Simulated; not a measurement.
Theory: DFT PBE, scalar-relativistic, plane waves, PAW. All cells share a 420 eV cutoff and Γ-centred k meshes spaced at most 0.3 Å⁻¹ (0.19 for metals, 2π included).

Temperature and zero-point effects are left out. The comparison covers the computed candidates alone. No run is spin-polarised.

4 distinct structures were compared, and only named types are asked about.

Problem. Which is lower for NaF, the nickel arsenide (Na on Ni sites) or the rock salt structure, and by how much?

Solution. The rock salt structure, by 44 meV/atom. It takes 13.0 Å³/atom against 13.0.

Problem. Which is lower for NaF, the NaTl (B32) or the rock salt structure, and by how much?

Solution. The rock salt structure, by 751 meV/atom. It takes 13.0 Å³/atom against 12.6.

Problem. Which is lower for NaF, the nickel arsenide (Na on Ni sites) or the NaTl (B32) structure, and by how much?

Solution. The nickel arsenide (Na on Ni sites) structure, by 707 meV/atom. It takes 13.0 Å³/atom against 12.6.

Time and hardware: 11 of the runs behind this (inputs of 2 to 8 atoms) took 0.55 s to 2.8 min of wall time each (median 8.6 s), on 1 to 4 threads of Arm Neoverse V1 or Arm Neoverse V2 (where recorded). Some hosts were shared, so the times are rough. The program was a development build.
